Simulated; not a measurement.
TiTeSe:

```
Te Se Ti
1.0
     3.68513    0.00000    0.00000
    -1.84256    3.19141    0.00000
     0.00000    0.00000    6.63475
Te Se Ti
1 1 1
Direct
  0.66667 0.33333 0.25167
  0.33333 0.66667 0.76962
  0.00000 0.00000 0.97872
```

The cell comes from a database or a generator and needn't be the stable form of this composition.

Base run:

```yaml
Program: an electronic-structure code
Functional: LDA
Potentials_or_basis: all-electron LAPW, scalar-relativistic
Cutoff: 248 eV (chosen from the basis error)
Basis_error_allowed: 0.002 eV/atom
k_mesh: 8 × 8 × 4
Occupations: fermi-dirac, width 0.05 eV
Spin: no spin polarisation
```

Its results: pressure -4.6 GPa; largest force 0.317 eV/Å.

Task: The run is repeated on the same cell with these changes: functional from LDA to r2SCAN. What comes out?

Result: Pressure -0.1 GPa; largest force 0.019 eV/Å.

Wall-clock times with 3 atoms in the input: LDA band structure, 24 s; r2SCAN band structure, 33 s. They ran on 2 threads of Arm Neoverse V2. This isn't a like-for-like benchmark. The hosts were shared, so the times are rough. The program was a development build.
